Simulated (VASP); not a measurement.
A run of VASP 6.6.1 is set up as follows.

File INCAR:

```
SYSTEM = RbCl
ALGO = Normal
EDIFF = 1E-7
ENCUT = 520
GGA = PE
ISIF = 2
ISMEAR = 0
LASPH = .True.
LCHARG = .True.
LELF = .True.
LREAL = .False.
LVHAR = .True.
LWAVE = .False.
NBANDS = 15
NELM = 100
PREC = Accurate
SIGMA = 0.1
```

The input KPOINTS:

```
k-points
0
Gamma
  4 4 4
  0 0 0
```

File POSCAR:

```
RbCl
1.0
    3.9359705100      0.0000000000      0.0000000000
    0.0000000000      3.9359705100      0.0000000000
    0.0000000000      0.0000000000      3.9359705100
Rb Cl
1 1
Direct
    0.0000000000      0.0000000000      0.0000000000
    0.5000000000      0.5000000000      0.5000000000
```

Potentials or basis: VASP PAW PBE potentials, release 64 (Rb_sv, Cl).

The run is started by

```console
$ cat potpaw_PBE.64/Rb_sv/POTCAR potpaw_PBE.64/Cl/POTCAR > POTCAR
$ mpirun -np 1 vasp_std > vasp.out
```

Question: Estimate the pressure.

Answer: 1.0 GPa.

Question: Estimate the band gap on the k mesh.

Answer: 4.97 eV, indirect (least direct gap 5.06 eV).

A k mesh can miss the band edges. As with any semilocal functional, this PBE gap is likely too small.

The PBE single point behind this (2 atoms in its input) took 12 s of wall time on one MPI rank of Intel Xeon Platinum 8488C (Sapphire Rapids). The host was shared, so the time is rough.
